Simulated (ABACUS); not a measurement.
The system is TiAu.

```
CELL_PARAMETERS angstrom
3.25400 0.00000 0.00000
0.00000 3.25400 0.00000
0.00000 0.00000 3.25400
ATOMIC_POSITIONS crystal
Au 0.00000 0.00000 0.00000
Ti 0.50000 0.50000 0.50000
```

Measurements of this composition are mostly on another form, of space group No. 51.

Base run:

```yaml
Program: ABACUS 3.10.1
Functional: PBE
Potentials_or_basis: PseudoDojo NC SR 0.4.1 PBE standard
Cutoff: 1143 eV
Density_cutoff: 4572 eV
Basis: plane waves
k_mesh: 8 × 8 × 8
Occupations: fermi-dirac, width 0.05 eV
Spin: no spin polarisation
```

Its results: band gap on the k mesh none (metal or under the smearing width); pressure 1.1 GPa.

Question: The run is repeated on the same cell with these changes: cutoff from 1143 eV to 1361 eV; density cutoff from 4572 eV to 5442 eV; basis from plane waves to DZP LCAO (the cutoffs set its grid). What comes out?

Answer: Band gap on the k mesh none (metal or under the smearing width); pressure 1.6 GPa.

Caveats: the atomic orbitals were generated for these runs and aren't a published set (some runs); the basis of atomic orbitals isn't converged, which shifts pressures, moduli and gaps (some runs).

Of two timed runs behind this (PBE single point; inputs of 2 atoms), the shorter took 2.8 s of wall time and the longer 3.8 s, on 4 MPI ranks of AMD EPYC 9R45 (Zen 5). Launch command: `OMP_NUM_THREADS=1 mpirun -np 4 abacus > log`. The hosts were shared with other jobs, which can slow a run.
